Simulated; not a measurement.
# TePtSe (P3m1): a series of runs

One crystal, TePtSe, is run at these levels: PBEsol; tasks: relaxation of cell and atoms.

Everything below comes from runs of the program. Logs are shortened: lines on timing, memory, paths and dates and some standing lists are left out, and cuts for length are marked.

## 1. Starting point

The structure is trigonal, space group P3m1 (No. 156). Conventional cell: a = 3.908 Å, b = 3.908 Å, c = 5.342 Å, α = 90.00°, β = 90.00°, γ = 120.00°. Around Pt (site symmetry 3m) lie 3 Se at 2.59 Å and 3 Te at 2.65 Å. Te (site symmetry 3m) has 3 Pt at 2.65 Å as nearest neighbours. Around Se (site symmetry 3m) lie 3 Pt at 2.59 Å.

The cell comes from a database or a generator and needn't be the stable form of this composition.

## 2. Relaxation of cell and atoms, PBEsol

input.yaml reads:

```yaml
crystal:
  lattice:
    - [3.9076674072, 0.0, 0.0]
    - [-1.9538337036, 3.3841392442, 0.0]
    - [0.0, 0.0, 5.34241448]
  atoms:
    - { symbol: Pt, position: [0.3333333333, 0.6666666667, 0.99248566] }
    - { symbol: Te, position: [0.0, 0.0, 0.25261467] }
    - { symbol: Se, position: [0.6666666667, 0.3333333333, 0.75489867] }
kpoints:
  mp_grid: { grid: [8, 8, 5] }
scf:
  occupations: { method: fermi_dirac, width: 0.05 }
hamiltonian:
  xc: pbesol
  pseudopotentials: { kind: all_electron, lapw: { basis_error: 0.002 } }
output:
  forces: true
  stress: true
relax:
  f_tol: 0.005
  max_steps: 60
  cell: {}
```

Potentials or basis: all-electron LAPW, scalar-relativistic.

Started as:

```sh
$ dft run input.yaml --threads 2 --pin off --max-ram 8192MiB --backend cpu --events-out ev --progress --plain --runs-dir out
```

Standard output:

```text
Warning: RAYON_NUM_THREADS=2 ignored (pool sized by the plan → 2); use --threads N
The last accepted step is kept in <dir> (removed where the run ends without a failure and the disk answers)
LAPW: plane waves up to 8.786 Å⁻¹, error target 2.0e-3 eV per atom; small_component_spin mean_spin; Se in spheres of 1.215 Å, 24 of its electrons in bands, Dirac shells []; Te in spheres of 1.274 Å, 24 of its electrons in bands, Dirac shells []; Pt in spheres of 1.296 Å, 42 of its electrons in bands, Dirac shells [] (how accurate: hamiltonian.pseudopotentials.lapw.basis_error, Limitations)
Engine: dft, aarch64-unknown-linux-gnu
Pseudopotentials: kind: all_electron
Pseudopotential: Pt, LAPW, valence charge 42, lapw/all_electron/scalar/gaussian/Pt, Koelling and Harmon's equation, gaussian nucleus
Pseudopotential: Te, LAPW, valence charge 24, lapw/all_electron/scalar/gaussian/Te, Koelling and Harmon's equation, gaussian nucleus
Pseudopotential: Se, LAPW, valence charge 24, lapw/all_electron/scalar/gaussian/Se, Koelling and Harmon's equation, gaussian nucleus
Functional definition: PBEsol
  exchange = pbesol_x
  correlation = pbesol_c
Crystal: 3 atoms, lattice volume = 70.649 Å³
Basis set: ecut = 294.10673674402426 eV, 795 PW (Γ), exchange–correlation at level 2
Bands: 54, of which v1, the nominal top of the filled ones, is band 45 counted from 1 (44 counted from 0)
Symmetry: 6 space group operations
Space group: P3m1 (ITA 156), of the structure as read, at distance tolerance 4.1e-5 Å
k-points: 40 of 320 (time reversal used)
Non-local potential: Pt, projectors of the file, none
Non-local potential: Te, projectors of the file, none
Non-local potential: Se, projectors of the file, none
Initial density: superposition of atomic densities (chi_scale 0.1, normalization cell, long waves kept (reshape's long-wave potential 0.06 eV rms))
Initial wavefunctions: plane waves of lowest kinetic energy (no species holds an atomic orbital)
Functional: x = pbesol(κ = 0.804, μ = 0.12345679012345678), c = pbesol(β = 0.046)
iter 1 solved again at ethr=1.25e-3 eV; its pass at ethr=1.00e-1 eV (dr2=1.12e0 eV) is discarded
SCF iter   1: F=—  HF=-751706.680725 eV  |F-HF|=—  |Δ(HF+E_count)|=         —  Δρ=3.54e-2  dr2=1.13e0  ethr=1.25e-3  ⟨swp⟩=2.1  Hψ=13506  notcnv=0
preconditioner: auto → Kerker (q_TF=auto, 2.841 Å⁻¹)  [metal: Δε(μ)=0.094 eV  Ē_g=11.460 eV  σ=0.050 eV  W_gap=0.43  n_scr=22 (ndim 8)  ℏωp=20.7 eV  f_vac=0.135  D(μ)=0.40/eV (n_scr^D=0)]
SCF iter   2: F=—  HF=-751706.410771 eV  |F-HF|=—  |Δ(HF+E_count)|=   2.70e-1  Δρ=2.19e-2  dr2=8.97e-1  ethr=1.25e-3  ⟨swp⟩=2.9  Hψ=6593  notcnv=0
preconditioner: auto → LDOS  [insulator: Δε(μ)=0.115 eV  Ē_g=11.865 eV  σ=0.050 eV  W_gap=0.51  n_scr=22 (ndim 8)  ℏωp=20.7 eV  f_vac=0.140  D(μ)=0.84/eV (n_scr^D=2)  ε∞_Penn≈4.0  β→1.0]
iter 3 solved again at ethr=1.73e-5 eV; its pass at ethr=9.97e-4 eV (dr2=1.56e-2 eV) is discarded
SCF iter   3: F=—  HF=-751706.060116 eV  |F-HF|=—  |Δ(HF+E_count)|=   3.51e-1  Δρ=5.37e-3  dr2=1.56e-2  ethr=1.73e-5  ⟨swp⟩=2.0  Hψ=10757  notcnv=0
SCF iter   4: F=—  HF=-751706.059038 eV  |F-HF|=—  |Δ(HF+E_count)|=         —  Δρ=9.49e-4  dr2=9.45e-4  ethr=1.73e-5  ⟨swp⟩=2.0  Hψ=6173  notcnv=0
the basis was enlarged: its passes take 443.5 KiB over the memory plan, 2 of 2 planned eigensolver slots
SCF iter   5: F=—  HF=-751706.056823 eV  |F-HF|=—  |Δ(HF+E_count)|=   2.22e-3  Δρ=4.07e-4  dr2=1.18e-4  ethr=1.05e-6  ⟨swp⟩=2.0  Hψ=6173  notcnv=0
SCF iter   6: F=—  HF=-751706.056822 eV  |F-HF|=—  |Δ(HF+E_count)|=   1.19e-6  Δρ=9.90e-5  dr2=6.66e-6  ethr=1.31e-7  ⟨swp⟩=2.0  Hψ=6173  notcnv=0
SCF iter   7: F=—  HF=-751706.056825 eV  |F-HF|=—  |Δ(HF+E_count)|=   2.81e-6  Δρ=2.88e-5  dr2=8.32e-7  ethr=7.40e-9  ⟨swp⟩=2.9  Hψ=6265  notcnv=0
SCF iter   8: F=-751706.056825 eV  HF=-751706.056825 eV  |F-HF|=1.33e-8  |Δ(HF+E_count)|=   1.32e-7  Δρ=8.05e-6  dr2=5.16e-8  ethr=9.24e-10  ⟨swp⟩=2.9  Hψ=6255  notcnv=0
SCF 1 converged in 8 iterations: F = -751706.056825 eV  dr2 = 5.16e-8
relax step   1: F+E_penalty+E_count = -751706.05682481 eV  Δ(F+E_penalty+E_count) = +0.000e0 eV  max|allowed force component| = 1.077e-1 eV/Å  Δτ_max = 0.0000 Å  P = -2.401 GPa  Ω = 70.649 Å³  (8 SCF iters, accepted)
Crystal: 3 atoms, lattice volume = 64.868 Å³
Basis set: ecut = 311.3303755722115 eV, 795 PW (Γ), exchange–correlation at level 2
Initial density: handed on by an earlier stage of this run
Initial wavefunctions: those handed on with the density
iter 1 solved again at ethr=1.74e-5 eV; its pass at ethr=1.00e-1 eV (dr2=1.57e-2 eV) is discarded
SCF iter   1: F=—  HF=-751706.089700 eV  |F-HF|=—  |Δ(HF+E_count)|=         —  Δρ=2.99e-3  dr2=1.25e-2  ethr=1.74e-5  ⟨swp⟩=4.1  Hψ=12541  notcnv=0
preconditioner: auto → LDOS  [metal: Δε(μ)=0.069 eV  Ē_g=12.002 eV  σ=0.050 eV  W_gap=0.33  n_scr=22 (ndim 8)  ℏωp=21.6 eV  f_vac=0.100  D(μ)=1.25/eV (n_scr^D=2)  β→1.0]
SCF iter   2: F=—  HF=-751706.087399 eV  |F-HF|=—  |Δ(HF+E_count)|=   2.30e-3  Δρ=1.25e-3  dr2=1.97e-3  ethr=1.39e-5  ⟨swp⟩=3.0  Hψ=6524  notcnv=0
iter 3 solved again at ethr=1.65e-7 eV; its pass at ethr=2.19e-6 eV (dr2=1.49e-4 eV) is discarded
SCF iter   3: F=—  HF=-751706.085976 eV  |F-HF|=—  |Δ(HF+E_count)|=   1.42e-3  Δρ=3.42e-4  dr2=1.48e-4  ethr=1.65e-7  ⟨swp⟩=2.0  Hψ=10875  notcnv=0
SCF iter   4: F=—  HF=-751706.085765 eV  |F-HF|=—  |Δ(HF+E_count)|=   2.11e-4  Δρ=8.85e-5  dr2=7.14e-6  ethr=1.64e-7  ⟨swp⟩=2.0  Hψ=6146  notcnv=0
SCF iter   5: F=—  HF=-751706.085763 eV  |F-HF|=—  |Δ(HF+E_count)|=   2.59e-6  Δρ=3.46e-5  dr2=6.78e-7  ethr=7.93e-9  ⟨swp⟩=2.2  Hψ=6153  notcnv=0
SCF iter   6: F=-751706.085763 eV  HF=-751706.085763 eV  |F-HF|=9.90e-8  |Δ(HF+E_count)|=   2.81e-7  Δρ=8.80e-6  dr2=8.43e-8  ethr=7.53e-10  ⟨swp⟩=3.0  Hψ=6270  notcnv=0
SCF 2 converged in 6 iterations: F = -751706.085763 eV  dr2 = 8.43e-8
relax step   2: F+E_penalty+E_count = -751706.08576304 eV  Δ(F+E_penalty+E_count) = -2.894e-2 eV  max|allowed force component| = 7.564e-2 eV/Å  Δτ_max = 0.0898 Å  P = +2.423 GPa  Ω = 64.868 Å³  (6 SCF iters, accepted)
Crystal: 3 atoms, lattice volume = 65.981 Å³
Basis set: ecut = 307.81790818086847 eV, 795 PW (Γ), exchange–correlation at level 2
iter 1 solved again at ethr=8.85e-7 eV; its pass at ethr=1.00e-1 eV (dr2=7.96e-4 eV) is discarded
SCF iter   1: F=—  HF=-751706.107977 eV  |F-HF|=—  |Δ(HF+E_count)|=         —  Δρ=9.67e-4  dr2=9.27e-4  ethr=8.85e-7  ⟨swp⟩=4.2  Hψ=12837  notcnv=0
preconditioner: auto → LDOS  [metal: Δε(μ)=0.069 eV  Ē_g=11.914 eV  σ=0.050 eV  W_gap=0.32  n_scr=22 (ndim 8)  ℏωp=21.4 eV  f_vac=0.110  D(μ)=1.25/eV (n_scr^D=2)  β→1.0]
SCF iter   2: F=—  HF=-751706.107678 eV  |F-HF|=—  |Δ(HF+E_count)|=   3.00e-4  Δρ=4.86e-4  dr2=2.62e-4  ethr=8.85e-7  ⟨swp⟩=3.0  Hψ=6578  notcnv=0
iter 3 solved again at ethr=1.99e-8 eV; its pass at ethr=2.91e-7 eV (dr2=1.79e-5 eV) is discarded
SCF iter   3: F=—  HF=-751706.107537 eV  |F-HF|=—  |Δ(HF+E_count)|=   1.41e-4  Δρ=1.02e-4  dr2=1.78e-5  ethr=1.99e-8  ⟨swp⟩=2.0  Hψ=10793  notcnv=0
SCF iter   4: F=—  HF=-751706.107528 eV  |F-HF|=—  |Δ(HF+E_count)|=   9.05e-6  Δρ=3.02e-5  dr2=6.29e-7  ethr=1.97e-8  ⟨swp⟩=2.4  Hψ=6178  notcnv=0
SCF iter   5: F=-751706.107527 eV  HF=-751706.107527 eV  |F-HF|=4.07e-9  |Δ(HF+E_count)|=   2.91e-7  Δρ=8.33e-6  dr2=5.38e-8  ethr=6.99e-10  ⟨swp⟩=2.1  Hψ=6168  notcnv=0
SCF 3 converged in 5 iterations: F = -751706.107527 eV  dr2 = 5.38e-8
relax step   3: F+E_penalty+E_count = -751706.10752746 eV  Δ(F+E_penalty+E_count) = -2.176e-2 eV  max|allowed force component| = 6.356e-2 eV/Å  Δτ_max = 0.0162 Å  P = +0.502 GPa  Ω = 65.981 Å³  (5 SCF iters, accepted)
Crystal: 3 atoms, lattice volume = 65.297 Å³
Basis set: ecut = 309.96311644124194 eV, 795 PW (Γ), exchange–correlation at level 2
iter 1 solved again at ethr=2.54e-6 eV; its pass at ethr=1.00e-1 eV (dr2=2.29e-3 eV) is discarded
SCF iter   1: F=—  HF=-751706.113134 eV  |F-HF|=—  |Δ(HF+E_count)|=         —  Δρ=1.14e-3  dr2=2.07e-3  ethr=2.54e-6  ⟨swp⟩=4.2  Hψ=12562  notcnv=0
preconditioner: auto → LDOS  [insulator: Δε(μ)=0.119 eV  Ē_g=11.920 eV  σ=0.050 eV  W_gap=0.53  n_scr=22 (ndim 8)  ℏωp=21.6 eV  f_vac=0.100  D(μ)=1.14/eV (n_scr^D=2)  ε∞_Penn≈4.3  β→1.0]
SCF iter   2: F=—  HF=-751706.112670 eV  |F-HF|=—  |Δ(HF+E_count)|=   4.64e-4  Δρ=6.90e-4  dr2=6.23e-4  ethr=2.30e-6  ⟨swp⟩=3.0  Hψ=6575  notcnv=0
iter 3 solved again at ethr=3.39e-8 eV; its pass at ethr=6.92e-7 eV (dr2=3.05e-5 eV) is discarded
SCF iter   3: F=—  HF=-751706.112401 eV  |F-HF|=—  |Δ(HF+E_count)|=   2.69e-4  Δρ=1.38e-4  dr2=3.02e-5  ethr=3.39e-8  ⟨swp⟩=2.0  Hψ=10757  notcnv=0
SCF iter   4: F=—  HF=-751706.112382 eV  |F-HF|=—  |Δ(HF+E_count)|=   1.83e-5  Δρ=3.73e-5  dr2=1.23e-6  ethr=3.36e-8  ⟨swp⟩=2.0  Hψ=6151  notcnv=0
SCF iter   5: F=—  HF=-751706.112381 eV  |F-HF|=—  |Δ(HF+E_count)|=   9.95e-7  Δρ=1.27e-5  dr2=1.05e-7  ethr=1.36e-9  ⟨swp⟩=2.0  Hψ=6153  notcnv=0
[... 29 lines left out ...]
SCF iter   2: F=—  HF=-751706.112603 eV  |F-HF|=—  |Δ(HF+E_count)|=   3.98e-7  Δρ=2.08e-5  dr2=6.84e-7  ethr=2.28e-9  ⟨swp⟩=3.0  Hψ=6547  notcnv=0
iter 3 solved again at ethr=2.58e-11 eV; its pass at ethr=7.60e-10 eV (dr2=2.32e-8 eV) is discarded
SCF iter   3: F=-751706.112603 eV  HF=-751706.112603 eV  |F-HF|=3.74e-8  |Δ(HF+E_count)|=   2.63e-7  Δρ=4.49e-6  dr2=2.32e-8  ethr=2.58e-11  ⟨swp⟩=2.0  Hψ=10755  notcnv=0
SCF 7 converged in 3 iterations: F = -751706.112603 eV  dr2 = 2.32e-8
relax step   7: F+E_penalty+E_count = -751706.11260252 eV  Δ(F+E_penalty+E_count) = -2.545e-6 eV  max|allowed force component| = 6.719e-3 eV/Å  Δτ_max = 0.0011 Å  P = -0.029 GPa  Ω = 65.514 Å³  (3 SCF iters, accepted)
Crystal: 3 atoms, lattice volume = 65.508 Å³
Basis set: ecut = 309.29741098997357 eV, 795 PW (Γ), exchange–correlation at level 2
iter 1 solved again at ethr=4.90e-10 eV; its pass at ethr=1.00e-1 eV (dr2=4.41e-7 eV) is discarded
SCF iter   1: F=—  HF=-751706.112606 eV  |F-HF|=—  |Δ(HF+E_count)|=         —  Δρ=1.54e-5  dr2=1.74e-7  ethr=4.90e-10  ⟨swp⟩=5.0  Hψ=12373  notcnv=0
preconditioner: auto → LDOS  [insulator: Δε(μ)=0.123 eV  Ē_g=11.911 eV  σ=0.050 eV  W_gap=0.55  n_scr=22 (ndim 8)  ℏωp=21.5 eV  f_vac=0.102  D(μ)=1.16/eV (n_scr^D=2)  ε∞_Penn≈4.3  β→1.0]
SCF iter   2: F=-751706.112606 eV  HF=-751706.112606 eV  |F-HF|=5.90e-8  |Δ(HF+E_count)|=   6.24e-8  Δρ=6.01e-6  dr2=4.24e-8  ethr=1.93e-10  ⟨swp⟩=3.0  Hψ=6566  notcnv=0
SCF 8 converged in 2 iterations: F = -751706.112606 eV  dr2 = 4.24e-8
relax step   8: F+E_penalty+E_count = -751706.11260616 eV  Δ(F+E_penalty+E_count) = -3.639e-6 eV  max|allowed force component| = 1.607e-4 eV/Å  Δτ_max = 0.0005 Å  P = -0.001 GPa  Ω = 65.508 Å³  (2 SCF iters, accepted)
Basis set: ecut = 309.29741098997357 eV, 807 PW (Γ), exchange–correlation at level 2
iter 1 solved again at ethr=5.18e-11 eV; its pass at ethr=1.00e-1 eV (dr2=4.66e-8 eV) is discarded
SCF iter   1: F=—  HF=-751706.112813 eV  |F-HF|=—  |Δ(HF+E_count)|=         —  Δρ=2.33e-5  dr2=5.24e-8  ethr=5.18e-11  ⟨swp⟩=5.8  Hψ=17796  notcnv=0  reapply=34
SCF iter   2: F=-751706.112814 eV  HF=-751706.112814 eV  |F-HF|=4.00e-8  |Δ(HF+E_count)|=   1.49e-6  Δρ=4.24e-6  dr2=2.52e-8  ethr=5.18e-11  ⟨swp⟩=3.0  Hψ=6612  notcnv=0
SCF 9 converged in 2 iterations: F = -751706.112814 eV  dr2 = 2.52e-8
relax step   9: F+E_penalty+E_count = -751706.11281430 eV  Δ(F+E_penalty+E_count) = -2.081e-4 eV  max|allowed force component| = 7.251e-5 eV/Å  Δτ_max = 0.0000 Å  P = -0.001 GPa  Ω = 65.508 Å³  stress off target by 1.49e-2 GPa  SCF on the basis re-selected at this cell (its energy is not comparable with the rows above)  (2 SCF iters)
basis re-selected at this cell: Δ(F+E_penalty+E_count) = -2.081e-4 eV, ΔP = -0.000 GPa vs the last step (what re-selecting the basis moved, after the strain that the cell walked since its last selection, with what the two solves' SCF thresholds leave and, on support functions, any second-order correction that the steps lacked; it is no measure of the basis error at this ecutwfc). This SCF's stress stands 1.49e-2 GPa from its target on what of the cell is left free (relax.cell.stress_tol is 5.00e-2 GPa) and its largest allowed force component is 7.25e-5 eV/Å (relax.f_tol is 5.00e-3 eV/Å): within both
SCF converged after 2 iterations
Free energy (F): -751706.112814 eV
Harris-Foulkes:  -751706.112814 eV  (|F-HF|=4.00e-8)
Internal energy: -751706.103044 eV  (E = F + TS)
E sigma→0 (E₀):  -751706.107929 eV
Entropy (-TS):   -0.009770 eV (-3.257 meV/atom)
Fermi energy:    16.385253 eV
--- Per-component energies (eV) ---
  E_band       = -6303.767154
  E_kinetic    = 831476.752681
  E_xc         = -16616.199885
  E_electrostatic = -1566566.655841  (all electrons and nuclei)
  E_smearing   = -0.009770  (= −TS)
  E_closure    = 0.000000  (closes the sum)
  E_atoms      = -751690.581646  (free atoms, spherical and without spin; not in F)
  Σ components = -751706.112814   (vs F -751706.112814, Δ=0.00e0)
  Basis errors (estimates in eV, not in F): energy 8.1e-4 per atom: plane waves 7.6e-4 (4.4e-4 summed), levels above the bands 7.7e-76, relativity 4.9e-8, radial functions 5.6e-5, core shells 1.7e-6; eigenvalues (radial functions only) 8.5e-7; not estimated: angular momenta, meshes, grids; target (lapw.basis_error) 2.0e-3; muffin-tin radii Se 1.185 Å, Te 1.242 Å, Pt 1.264 Å
--- Forces (eV/Å), atoms counted from 1 ---
  atom   1  Pt    -0.00000000    -0.00000000    -0.00002357
  atom   2  Te    -0.00000000    -0.00000000     0.00002969
  atom   3  Se     0.00000000     0.00000000    -0.00010570
  max |Σ_I F_I| component: 9.96e-5 eV/Å
--- Stress (GPa, compression-positive) ---
        0.005964      -0.000000       0.000000
       -0.000000       0.005964      -0.000000
        0.000000      -0.000000      -0.014869
  P = ⅓ Tr σ = -0.0010 GPa (-0.010 kbar)
--- Relaxed structure (8 steps of the walk, 8 accepted, 1 SCFs on fresh bases) ---
  F+E_penalty+E_count = -751706.11281430 eV   max|allowed force component| = 7.251e-5 eV/Å   (the final SCF, on the basis selected at the relaxed cell)
  cell:  # Å, volume = 65.5083 Å³
    - [3.9120562669535253, -3.2484087564134245e-19, -1.0822452991036168e-17]
    - [-1.9560281334767626, 3.387940108215871, 5.411226495518087e-18]
    - [-1.47960467315339e-17, 2.9050318198288662e-33, 4.942601656719845]
  atoms:
    - { symbol: Pt, position: [0.33333333333333326, 0.6666666666666665, 0.9906109460815969] }
    - { symbol: Te, position: [8.621430899327678e-19, -2.6763240839328737e-34, 0.269654701385625] }
    - { symbol: Se, position: [0.6666666666666667, 0.33333333333333326, 0.7397333525327778] }
```

It took 3 min on 2 threads of Arm Neoverse V1, shared host; peak memory 0.56 GiB.

What came out:

```yaml
Free_energy: -751706.1128 eV
Relaxed_volume: 21.84 Å³/atom
Relaxed_cell: a = 3.912 Å, b = 3.912 Å, c = 4.943 Å, α = 90.00°, β = 90.00°, γ = 120.00°
Space_group_after_relaxing_to_0.05_Å: P3m1 (No. 156)
Energy_gained_by_relaxing: 18.7 meV/atom
Ionic_steps: 9
Pressure_after_relaxing: 0.0 GPa
```

The path:
```tsv
step	energy change (eV)	largest force (eV/Å)	volume (Å³)
1	0.0000	0.1077	70.65
2	-0.0289	0.0756	64.87
3	-0.0507	0.0636	65.98
4	-0.0556	0.0458	65.30
5	-0.0558	0.0168	65.55
6	-0.0558	0.0103	65.50
7	-0.0558	0.0067	65.51
8	-0.0558	0.0002	65.51
9	-0.0560	0.0001	65.51
```

Final structure:
```xyz
3
Lattice="3.9121 0.0000 0.0000 -1.9560 3.3879 0.0000 0.0000 0.0000 4.9426" Properties=species:S:1:pos:R:3 pbc="T T T"
Pt    0.0000    2.2586    4.8962
Te    0.0000    0.0000    1.3328
Se    1.9560    1.1293    3.6562
```

Spin-orbit coupling is left out, which matters for the levels of Pt, Te.

## 3. Relaxation of cell and atoms, PBEsol, target pressure 5 GPa, at which the enthalpy is minimised

input.yaml, as its differences from that of step 2:

```diff
@@ -22,2 +22,2 @@
   max_steps: 60
-  cell: {}
+  cell: { p_target: 5 }
```

Potentials or basis: all-electron LAPW, scalar-relativistic.

Started as:

```sh
$ dft run input.yaml --threads 2 --pin off --max-ram 8192MiB --backend cpu --events-out ev --progress --plain --runs-dir out
```

Run time: 2.5 min. Hardware: 2 threads of Arm Neoverse V1, shared host; peak memory 0.55 GiB.

Results (log left out):

* Free energy: -751706.0593 eV
* Relaxed volume: 20.56 Å³/atom
* Relaxed cell: a = 3.876 Å, b = 3.876 Å, c = 4.741 Å, α = 90.00°, β = 90.00°, γ = 120.00°
* Space group after relaxing (to 0.05 Å): P3m1 (No. 156)
* Energy change on relaxing (the enthalpy is what falls): -0.8 meV/atom
* Ionic steps: 7
* Pressure after relaxing: 5.0 GPa

The path:
| step | energy change (eV) | largest force (eV/Å) | volume (Å³) |
| --- | --- | --- | --- |
| 1 | 0.0000 | 0.1077 | 70.65 |
| 2 | 0.0580 | 0.6252 | 62.87 |
| 3 | 0.0349 | 0.0812 | 61.00 |
| 4 | -0.0088 | 0.0581 | 61.95 |
| 5 | -0.0009 | 0.0033 | 61.66 |
| 6 | -0.0020 | 0.0013 | 61.69 |
| 7 | -0.0024 | 0.0012 | 61.69 |

Final structure:
```cif
data_structure
_symmetry_space_group_name_H-M 'P 1'
_symmetry_Int_Tables_number 1
_cell_length_a 3.8761
_cell_length_b 3.8761
_cell_length_c 4.7414
_cell_angle_alpha 90.000
_cell_angle_beta 90.000
_cell_angle_gamma 120.000
_cell_volume 61.69
loop_
_atom_site_label
_atom_site_type_symbol
_atom_site_fract_x
_atom_site_fract_y
_atom_site_fract_z
_atom_site_occupancy
Pt1 Pt 0.33333 0.66667 0.98964 1
Te1 Te 0.00000 0.00000 0.27961 1
Se1 Se 0.66667 0.33333 0.73074 1
```
